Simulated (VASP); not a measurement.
# Sn3Se (Fm-3m) in VASP: reference runs

Aim: a first look at Sn3Se with PBEsol, on the cell as given and on a disturbed one.

All numbers are computed with VASP 6.6.1; they aren't measurements. Logs are shortened: lines on timing, memory, paths and dates and some standing lists are left out, and cuts for length are marked.

### 1 Starting point

Symmetry: Fm-3m, No. 225, cubic system. Conventional cell: a = 7.466 Å, b = 7.466 Å, c = 7.466 Å, α = 90.00°, β = 90.00°, γ = 90.00°. Sn (site symmetry m-3m) is surrounded by 8 Sn at 3.23 Å. Around Sn (site symmetry -43m) lie 4 Sn at 3.23 Å and 4 Se at 3.23 Å. Se (site symmetry m-3m) is surrounded by 8 Sn at 3.23 Å.

The cell comes from a database or a generator and needn't be the stable form of this composition.

### 2 Single point, PBEsol

The input, INCAR:

```
SYSTEM = Sn3Se
ALGO     = Normal         ! electronic algorithm
EDIFF    = 1E-7           ! SCF threshold, eV
ENCUT    = 520            ! plane-wave cutoff, eV
GGA      = PS             ! functional
ISIF     = 2              ! what is computed and relaxed
ISMEAR   = -1             ! smearing method
LASPH    = .TRUE.         ! aspherical terms in the spheres
LCHARG   = .FALSE.        ! write CHGCAR
LREAL    = .FALSE.        ! projectors in reciprocal space
LWAVE    = .FALSE.        ! write WAVECAR
NBANDS   = 32             ! bands
NELM     = 80             ! most SCF steps
PREC     = Accurate       ! precision mode
SIGMA    = 0.05           ! smearing width, eV
```

The input, KPOINTS:

```
k-points
0
G
  6 6 6
  0 0 0
```

The input, POSCAR:

```
Sn3Se
1.0
    0.0000000000      3.7331380000      3.7331380000
    3.7331380000      0.0000000000      3.7331380000
    3.7331380000      3.7331380000      0.0000000000
Sn Se
3 1
Direct
    0.5000000000      0.5000000000      0.5000000000
    0.7500000000      0.7500000000      0.7500000000
    0.2500000000      0.2500000000      0.2500000000
    0.0000000000      0.0000000000      0.0000000000
```

Potentials or basis: VASP PAW PBE potentials, release 64 (Sn_d, Se).

On the command line:

```sh
$ cat potpaw_PBE.64/Sn_d/POTCAR potpaw_PBE.64/Se/POTCAR > POTCAR
$ mpirun -np 1 vasp_std > vasp.out
```

OUTCAR:

```text
SYSTEM = Sn3Se
   EDIFF = 1E-7
   ENCUT = 520
   GGA = PS
   ISIF = 2
   ISMEAR = -1
   LASPH = .TRUE.
   LREAL = .FALSE.
   NELM = 80
   PREC = Accurate

 ion  position               nearest neighbor table
   1  0.500  0.500  0.500-   3 3.23   3 3.23   3 3.23   2 3.23   2 3.23   2 3.23   3 3.23   2 3.23

   2  0.750  0.750  0.750-   1 3.23   1 3.23   1 3.23   4 3.23   4 3.23   4 3.23   4 3.23   1 3.23
                             3 3.73   3 3.73   3 3.73   3 3.73   3 3.73   3 3.73
   3  0.250  0.250  0.250-   4 3.23   4 3.23   4 3.23   1 3.23   1 3.23   1 3.23   4 3.23   1 3.23
                             2 3.73   2 3.73   2 3.73   2 3.73   2 3.73   2 3.73
   4  0.000  0.000  0.000-   2 3.23   2 3.23   2 3.23   3 3.23   3 3.23   3 3.23   3 3.23   2 3.23

  LATTYP: Found a face centered cubic cell.
 ALAT       =     7.4662760000

  Lattice vectors:

 A1 = (   0.0000000000,   3.7331380000,   3.7331380000)
 A2 = (   3.7331380000,   0.0000000000,   3.7331380000)
 A3 = (   3.7331380000,   3.7331380000,   0.0000000000)

Analysis of symmetry for initial positions (statically):
=====================================================================
 Subroutine PRICEL returns:
 Original cell was already a primitive cell.

 Routine SETGRP: Setting up the symmetry group for a
 face centered cubic supercell.

 Subroutine GETGRP returns: Found 48 space group operations
 (whereof 48 operations were pure point group operations)
 out of a pool of 48 trial point group operations.

The static configuration has the point symmetry O_h .

Analysis of symmetry for dynamics (positions and initial velocities):
=====================================================================
 Subroutine PRICEL returns:
 Original cell was already a primitive cell.

 Routine SETGRP: Setting up the symmetry group for a
 face centered cubic supercell.

 Subroutine GETGRP returns: Found 48 space group operations
 (whereof 48 operations were pure point group operations)
 out of a pool of 48 trial point group operations.

The dynamic configuration has the point symmetry O_h .

 Subroutine INISYM returns: Found 48 space group operations
 (whereof 48 operations are pure point group operations),
 and found     1 'primitive' translations

----------------------------------------------------------------------------------------

                                     Primitive cell

  volume of cell :     104.0524

[... 81 lines left out ...]
   ENCUT  =  520.0 eV  38.22 Ry    6.18 a.u.   9.82  9.82  9.82*2*pi/ulx,y,z
   NELM   =     80;   NELMIN=  2; NELMDL= -5     # of ELM steps
   EDIFF  = 0.1E-06   stopping-criterion for ELM
   LREAL  =      F    real-space projection
   EDIFFG = 0.1E-05   stopping-criterion for IOM
   NSW    =      0    number of steps for IOM
   IBRION =     -1    ionic relax: 0-MD 1-quasi-New 2-CG
   NFREE  =      0    steps in history (QN), initial steepest desc. (CG)
   ISIF   =      2    stress and relaxation
   ISYM   =      2    0-nonsym 1-usesym 2-fastsym
   POTIM  = 0.5000    time-step for ionic-motion
   TEBEG  =    0.0;   TEEND  =   0.0 temperature during run
   PSTRESS=    0.0 pullay stress
   NELECT =      48.0000    total number of electrons
   NUPDOWN=      -1.0000    fix difference up-down
   EMIN   =  10.00;   EMAX   =-10.00  energy-range for DOS
   EFERMI =   0.00;   METHOD = LEGACY
   ISMEAR =    -1;   SIGMA  =   0.05  broadening in eV -4-tet -1-fermi 0-gaus
   EFERMI_NEDOS =   21; number of points for ismear=-14 and -15
   IALGO  =     38    algorithm
   IMIX   =      4    mixing-type and parameters
     AMIX     =   0.40;   BMIX     =  1.00
     AMIX_MAG =   1.60;   BMIX_MAG =  1.00
  volume/ion in A,a.u.               =      26.01       175.55
  Fermi-wavevector in a.u.,A,eV,Ry     =   1.264944  2.390397 21.770445  1.600083
  Thomas-Fermi vector in A             =   2.398223
   LORBIT       =      0    0 simple, 1 ext, 2 COOP (PROOUT), +10 PAW based schemes
   GGA     = PS    functional components
   LHFCALC =     F    Hartree Fock is set to
   AEXX    =    0.0000 exact exchange contribution
   IVDW    =     0    specifies the selected vdW correction
   LEPSILON=     F    determine dielectric tensor
   LRPA    =     F    only Hartree local field effects (RPA)
 non-spin polarized calculation
  energy-cutoff  :      520.00
  volume of cell :      104.05
 maximum number of plane-waves:      2822
   NGX = 19   NGY = 19   NGZ = 19

 number of electron      48.0000025 magnetization

 Free energy of the ion-electron system (eV)
  ---------------------------------------------------
  ext. energy  EPLUGINS =         0.00000000
  ---------------------------------------------------
  free energy    TOTEN  =       -16.58409993 eV

  energy without entropy =      -16.55212801  energy(sigma->0) =      -16.56811397

 E-fermi :   7.0589     XC(G=0): -10.4339

 val. band max:        7.0572112723   @ k =   0.1667   0.1667   0.0000
 cond. band min:       7.0638634636   @ k =  -0.3333   0.3333   0.1667
 fundamental gap:      0.0066521913
 Fermi energy:         7.0588799329

 k-point     1 :       0.0000    0.0000    0.0000
  band No.  band energies     occupation
      1     -14.4363      2.00000
      2     -14.4363      2.00000
      3     -14.4046      2.00000
      4     -14.4046      2.00000
      5     -14.4046      2.00000
      6     -14.3908      2.00000
[... 549 lines left out ...]
     31      11.9649      0.00000
     32      14.3352      0.00000

------------------------ aborting loop because EDIFF is reached ----------------------------------------

  FORCE on cell =-STRESS in cart. coord.  units (eV):
  Direction    XX          YY          ZZ          XY          YZ          ZX
  --------------------------------------------------------------------------------------
  -------------------------------------------------------------------------------------
  Total       -2.0872744     -2.0872744     -2.0872744      0.0000000      0.0000000     -0.0000000
  in kB      -32.1394167    -32.1394167    -32.1394167      0.0000000      0.0000000     -0.0000000
  external PRESSURE =     -32.1394167 kB  Pullay stress =       0.0000000 kB

 VOLUME and BASIS-vectors are now :
 -----------------------------------------------------------------------------
  energy-cutoff  :      520.00
  volume of cell :      104.05
      direct lattice vectors                 reciprocal lattice vectors
     0.000000000  3.733138000  3.733138000    -0.133935579  0.133935579  0.133935579
     3.733138000  0.000000000  3.733138000     0.133935579 -0.133935579  0.133935579
     3.733138000  3.733138000  0.000000000     0.133935579  0.133935579 -0.133935579

 POSITION                                       TOTAL-FORCE (eV/Angst)
 -----------------------------------------------------------------------------------
      3.73314      3.73314      3.73314        -0.000000     -0.000000     -0.000000
      5.59971      5.59971      5.59971         0.000000      0.000000      0.000000
      1.86657      1.86657      1.86657        -0.000000      0.000000     -0.000000
      0.00000      0.00000      0.00000        -0.000000     -0.000000     -0.000000
 -----------------------------------------------------------------------------------
    total drift:                               -0.000000     -0.000000      0.000000

  FREE ENERGIE OF THE ION-ELECTRON SYSTEM (eV)
  ---------------------------------------------------
  free  energy   TOTEN  =       -16.5840999339 eV

  energy  without entropy=      -16.5521280110  energy(sigma->0) =      -16.56811397
```

OSZICAR:

```text
N       E                     dE             d eps       ncg     rms          rms(c)
DAV:   1     0.448365815355E+03    0.44837E+03   -0.23884E+04  1048   0.220E+03
DAV:   2     0.424839541081E+02   -0.40588E+03   -0.39232E+03  1024   0.556E+02
DAV:   3    -0.141718176802E+02   -0.56656E+02   -0.54956E+02  1248   0.174E+02
DAV:   4    -0.167087678468E+02   -0.25370E+01   -0.25248E+01  1128   0.393E+01
DAV:   5    -0.167872154244E+02   -0.78448E-01   -0.78437E-01  1336   0.728E+00    0.341E+00
DAV:   6    -0.165950425717E+02    0.19217E+00   -0.32137E-01  1376   0.790E+00    0.202E+00
DAV:   7    -0.165877740282E+02    0.72685E-02   -0.11837E-01  1200   0.277E+00    0.987E-01
DAV:   8    -0.165845124290E+02    0.32616E-02   -0.16163E-02  1168   0.836E-01    0.196E-01
DAV:   9    -0.165841125757E+02    0.39985E-03   -0.13197E-03  1224   0.270E-01    0.586E-02
DAV:  10    -0.165840985727E+02    0.14003E-04   -0.27370E-04  1192   0.190E-01    0.237E-02
DAV:  11    -0.165840998964E+02   -0.13238E-05   -0.40430E-05  1288   0.817E-02    0.842E-03
DAV:  12    -0.165840999373E+02   -0.40855E-07   -0.41586E-06  1472   0.141E-02    0.252E-03
DAV:  13    -0.165840999339E+02    0.34215E-08   -0.27507E-07   960   0.116E-02
   1 F= -.16584100E+02 E0= -.16568114E+02  d E =-.319719E-01
```

Run time: 25 s. Hardware: 1 thread of Intel Xeon Platinum 8559C (Emerald Rapids), shared host; peak memory 0.25 GiB.

Results:

```
Free energy            : -16.5841 eV
Pressure               : -3.2 GPa
Band gap on the k mesh : none (metal or under the smearing width)
```

Levels at points of the mesh, in eV from the Fermi level:
```
           k point  band 21  band 22  band 23  band 24  band 25  band 26  band 27  band 28
(0.00, 0.00, 0.00)    -2.86    -2.86    -1.31    -1.31    -1.31    -0.55    -0.55    -0.55
(0.50, 0.00, 0.00)    -3.36    -2.16    -2.16    -0.86     0.34     2.10     2.10     3.50
(0.50, 0.50, 0.00)    -4.81    -0.33     0.47     0.47     0.96     2.73     2.73     3.25
```

Caveat: the PAW data sets were made with another functional, which shifts forces and pressure a little.

### 3 Single point, PBEsol (atoms moved at random, drawn with an rms of 0.05 Å)

INCAR is that of step 2.

KPOINTS is that of step 2.

The input, POSCAR:

```
Sn3Se
1.0
    0.0000000000      3.7331380000      3.7331380000
    3.7331380000      0.0000000000      3.7331380000
    3.7331380000      3.7331380000      0.0000000000
Sn Se
3 1
Direct
    0.5035010000      0.4920830000      0.5075440000
    0.7520090000      0.7470480000      0.7516390000
    0.2511160000      0.2466780000      0.2499370000
   -0.0056230000     -0.0007370000     -0.0014700000
```

Potentials or basis: VASP PAW PBE potentials, release 64 (Sn_d, Se).

On the command line:

```sh
$ cat potpaw_PBE.64/Sn_d/POTCAR potpaw_PBE.64/Se/POTCAR > POTCAR
$ mpirun -np 1 vasp_std > vasp.out
```

OUTCAR:

```text
SYSTEM = Sn3Se
   EDIFF = 1E-7
   ENCUT = 520
   GGA = PS
   ISIF = 2
   ISMEAR = -1
   LASPH = .TRUE.
   LREAL = .FALSE.
   NELM = 80
   PREC = Accurate

 ion  position               nearest neighbor table
   1  0.504  0.492  0.508-   3 3.20   2 3.21   2 3.22   3 3.22   2 3.24   3 3.25   3 3.26   2 3.26

   2  0.752  0.747  0.752-   4 3.20   1 3.21   1 3.22   4 3.22   1 3.24   4 3.25   1 3.26   4 3.27
                             3 3.72   3 3.73   3 3.73   3 3.74   3 3.74   3 3.74
   3  0.251  0.247  0.250-   1 3.20   4 3.20   1 3.22   4 3.23   4 3.24   1 3.25   1 3.26   4 3.26
                             2 3.72   2 3.73   2 3.73   2 3.74   2 3.74   2 3.74
   4  0.994  0.999  0.999-   2 3.20   3 3.20   2 3.22   3 3.23   3 3.24   2 3.25   3 3.26   2 3.27

  LATTYP: Found a face centered cubic cell.
 ALAT       =     7.4662760000

  Lattice vectors:

 A1 = (   0.0000000000,   3.7331380000,   3.7331380000)
 A2 = (   3.7331380000,   0.0000000000,   3.7331380000)
 A3 = (   3.7331380000,   3.7331380000,   0.0000000000)

Analysis of symmetry for initial positions (statically):
=====================================================================
 Subroutine PRICEL returns:
 Original cell was already a primitive cell.

 Routine SETGRP: Setting up the symmetry group for a
 face centered cubic supercell.

 Subroutine GETGRP returns: Found  1 space group operations
 (whereof  1 operations were pure point group operations)
 out of a pool of 48 trial point group operations.

The static configuration has the point symmetry C_1 .

Analysis of symmetry for dynamics (positions and initial velocities):
=====================================================================
 Subroutine PRICEL returns:
 Original cell was already a primitive cell.

 Routine SETGRP: Setting up the symmetry group for a
 face centered cubic supercell.

 Subroutine GETGRP returns: Found  1 space group operations
[... 118 lines left out ...]
   NELECT =      48.0000    total number of electrons
   NUPDOWN=      -1.0000    fix difference up-down
   EMIN   =  10.00;   EMAX   =-10.00  energy-range for DOS
   EFERMI =   0.00;   METHOD = LEGACY
   ISMEAR =    -1;   SIGMA  =   0.05  broadening in eV -4-tet -1-fermi 0-gaus
   EFERMI_NEDOS =   21; number of points for ismear=-14 and -15
   IALGO  =     38    algorithm
   IMIX   =      4    mixing-type and parameters
     AMIX     =   0.40;   BMIX     =  1.00
     AMIX_MAG =   1.60;   BMIX_MAG =  1.00
  volume/ion in A,a.u.               =      26.01       175.55
  Fermi-wavevector in a.u.,A,eV,Ry     =   1.264944  2.390397 21.770445  1.600083
  Thomas-Fermi vector in A             =   2.398223
   LORBIT       =      0    0 simple, 1 ext, 2 COOP (PROOUT), +10 PAW based schemes
   GGA     = PS    functional components
   LHFCALC =     F    Hartree Fock is set to
   AEXX    =    0.0000 exact exchange contribution
   IVDW    =     0    specifies the selected vdW correction
   LEPSILON=     F    determine dielectric tensor
   LRPA    =     F    only Hartree local field effects (RPA)
 non-spin polarized calculation
  energy-cutoff  :      520.00
  volume of cell :      104.05
 maximum number of plane-waves:      2822
   NGX = 19   NGY = 19   NGZ = 19

 number of electron      48.0000008 magnetization

 Free energy of the ion-electron system (eV)
  ---------------------------------------------------
  ext. energy  EPLUGINS =         0.00000000
  ---------------------------------------------------
  free energy    TOTEN  =       -16.58049669 eV

  energy without entropy =      -16.54836484  energy(sigma->0) =      -16.56443076

 E-fermi :   7.0587     XC(G=0): -10.4336

 val. band max:        7.0568215339   @ k =   0.1667   0.1667   0.0000
 cond. band min:       7.0591154851   @ k =   0.3333  -0.1667  -0.3333
 fundamental gap:      0.0022939512
 Fermi energy:         7.0586744911

 k-point     1 :       0.0000    0.0000    0.0000
  band No.  band energies     occupation
      1     -14.4364      2.00000
      2     -14.4363      2.00000
      3     -14.4048      2.00000
      4     -14.4047      2.00000
      5     -14.4047      2.00000
      6     -14.3912      2.00000
[... 829 lines left out ...]
     31      12.5350      0.00000
     32      12.6021      0.00000

 [... further k-points ...]
[... 5 lines left out ...]
  --------------------------------------------------------------------------------------
  -------------------------------------------------------------------------------------
  Total       -2.0640314     -2.0854307     -2.0672741     -0.0024653     -0.0091873     -0.0073182
  in kB      -31.7815272    -32.1110281    -31.8314564     -0.0379609     -0.1414648     -0.1126846
  external PRESSURE =     -31.9080039 kB  Pullay stress =       0.0000000 kB

 VOLUME and BASIS-vectors are now :
 -----------------------------------------------------------------------------
  energy-cutoff  :      520.00
  volume of cell :      104.05
      direct lattice vectors                 reciprocal lattice vectors
     0.000000000  3.733138000  3.733138000    -0.133935579  0.133935579  0.133935579
     3.733138000  0.000000000  3.733138000     0.133935579 -0.133935579  0.133935579
     3.733138000  3.733138000  0.000000000     0.133935579  0.133935579 -0.133935579

 POSITION                                       TOTAL-FORCE (eV/Angst)
 -----------------------------------------------------------------------------------
      3.73175      3.77437      3.71665        -0.016873     -0.133909     -0.003383
      5.59481      5.61333      5.59619        -0.003720      0.023431      0.002376
      1.85393      1.87050      1.85833         0.008534      0.033165      0.005243
      7.45804      7.43980      7.44253         0.012059      0.077313     -0.004235
 -----------------------------------------------------------------------------------
    total drift:                                0.000547     -0.000495      0.000020

  FREE ENERGIE OF THE ION-ELECTRON SYSTEM (eV)
  ---------------------------------------------------
  free  energy   TOTEN  =       -16.5804966896 eV

  energy  without entropy=      -16.5483648375  energy(sigma->0) =      -16.56443076
```

Run time: 2.3 min. Hardware: 1 thread of Intel Xeon Platinum 8559C (Emerald Rapids), shared host; peak memory 0.45 GiB.

Results:

```yaml
Free_energy: -16.5805 eV
Pressure: -3.2 GPa
Largest_force: 0.135 eV/Å
Band_gap_on_the_k_mesh: none (metal or under the smearing width)
```

Forces in eV/Å, atoms in the order of the input:
```
Sn  -0.017 -0.134 -0.003
Sn  -0.004  0.023  0.002
Sn   0.009  0.033  0.005
Se   0.012  0.077 -0.004
```

Levels at points of the mesh, in eV from the Fermi level:
| k point | band 22 | band 23 | band 24 | band 25 | band 26 | band 27 |
| --- | --- | --- | --- | --- | --- | --- |
| (0.00, 0.00, 0.00) | -2.85 | -1.32 | -1.32 | -1.31 | -0.55 | -0.55 |
| (0.50, 0.00, 0.00) | -2.17 | -2.14 | -0.86 | 0.35 | 2.10 | 2.10 |
| (0.00, 0.50, 0.00) | -2.17 | -2.13 | -0.86 | 0.34 | 2.09 | 2.10 |
| (0.00, 0.00, 0.50) | -2.17 | -2.14 | -0.86 | 0.35 | 2.10 | 2.11 |
| (0.50, 0.50, 0.50) | -2.16 | -2.14 | -0.87 | 0.34 | 2.07 | 2.08 |
| (0.50, 0.50, 0.00) | -0.33 | 0.47 | 0.47 | 0.96 | 2.73 | 2.73 |
| (0.00, 0.50, 0.50) | -0.33 | 0.47 | 0.47 | 0.96 | 2.72 | 2.73 |
| (0.50, 0.00, 0.50) | -0.33 | 0.46 | 0.47 | 0.96 | 2.73 | 2.73 |

Caveat: the PAW data sets were made with another functional, which shifts forces and pressure a little.
